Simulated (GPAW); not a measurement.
Crystal: TmB2.

```
CELL_PARAMETERS angstrom
3.25730 0.00000 0.00000
-1.62865 2.82090 0.00000
0.00000 0.00000 3.74730
ATOMIC_POSITIONS crystal
Tm 0.00000 0.00000 0.00000
B 0.66667 0.33333 0.50000
B 0.33333 0.66667 0.50000
```

Base run:

```yaml
Program: GPAW 26.7.0
Functional: LDA
Potentials_or_basis: the program's PAW data sets (release 1.2.1) made for this functional
Cutoff: 800 eV
Basis: pw
k_mesh: 7 × 7 × 5
Occupations: fermi-dirac, width 0.05 eV
Spin: collinear spin, ferromagnetic start
Starting_moments: "[2.0, 0.0, 0.0] μB"
```

Its results: pressure -6.3 GPa; net moment 1.50 μB per cell; site moments Tm +1.45; B +0.01 μB.

Q: The run is repeated on the same cell with these changes: functional from LDA to PBE; potentials or basis from the program's PAW data sets (release 1.2.1) made for this functional to GPAW PAW data sets (gpaw-data 1.2.1). What comes out?

A: Pressure 3.0 GPa; net moment 1.50 μB per cell; site moments Tm +1.47; B +0.01 μB.

Caveats: one-centre terms of the f shell are cut off; the magnetic or orbital state may not be the lowest.

Wall times with 3 atoms in the input: LDA band structure, 2.9 min; PBE band structure, 3.1 min. They ran on one thread of Arm Neoverse V1. The times give a sense of scale, and aren't a controlled comparison. The hosts were shared with other jobs.
